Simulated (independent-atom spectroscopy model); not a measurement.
CaH₄Se₂O₇: X-ray fluorescence

Material: CaH₄Se₂O₇, density 3.054 g/cm³ (from a DFT-relaxed cell). Calculated with the Sherman equation for a thick sample under monochromatic light: primary fluorescence only, ideal detector. Only a fixed set of main lines is modelled (Kα, Kβ; from Sc Lℓ, Lη, Lα, Lβ1-4,6,15, Lγ1-3; from Gd Mα and Mβ, which are rough), and Siegbahn partners within 80 eV are merged at their weighted mean. Lines under 1 keV or 0.3 % are left out.

Input settings:

```yaml
task: "xrf"
elements: ["Ca", "H", "Se", "O"]
counts: [1, 4, 2, 7]
density: 3.054   # g/cm^3
photon_energy: 12.0   # keV
incidence_angle: 45   # deg
take_off_angle: 45   # deg
```

Conditions: 12 keV photons, incidence 45°, take-off 45° from the surface.

```
energy (keV)  assignment  relative intensity  depth (μm)
       1.379    Se Lα1,2                 3.1         1.5
       1.419      Se Lβ1                 1.6         1.6
       3.690    Ca Kα1,2               100.0         5.7
       4.013    Ca Kβ1,3                15.5         7.0
```

The depth is the 1/e sampling depth of each line in this geometry.

No peak is listed for H, O: its lines are not excited, lie outside the range or fall under the cut.
